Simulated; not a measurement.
A run of the program:

input.yaml

```yaml
crystal:
  lattice:
    - [-3.2455251747, 3.2455251747, 2.01502802]
    - [3.2455251747, -3.2455251747, 2.01502802]
    - [3.2455251747, 3.2455251747, -2.01502802]
  atoms:
    - { symbol: Au, position: [0.20474355, 0.60341642, 0.80815997] }
    - { symbol: Au, position: [0.79525645, 0.39658358, 0.19184003] }
    - { symbol: Au, position: [0.60341642, 0.79525645, 0.39867287] }
    - { symbol: Au, position: [0.39658358, 0.20474355, 0.60132713] }
    - { symbol: V, position: [0.0, 0.0, 0.0], spin: 2.0 }
hamiltonian:
  xc: pbesol
  pseudopotentials: { kind: paw }
magnetization:
  spin_polarized: true
kpoints:
  mp_grid: { grid: [6, 6, 6] }
scf:
  occupations: { method: fermi_dirac, width: 0.05 }
output:
  forces: true
  stress: true
  eigenvalues: true
```

Potentials or basis: built-in PAW.

Command:

```console
$ dft run input.yaml --threads 2 --pin off --max-ram 5632MiB --backend cpu --events-out ev --progress --plain --runs-dir out
```

Hardware: 2 threads of Intel(R) Xeon(R) Platinum 8488C (Sapphire Rapids), with other jobs on the host.

Problem. How long does it take, and how much memory?

Solution. Wall time 8.2 s on 2 threads of Intel(R) Xeon(R) Platinum 8488C (Sapphire Rapids), with other jobs on the host, peak memory 0.62 GiB. Counts: scf iterations 12, plane waves 1671, k points 36, bands 55.
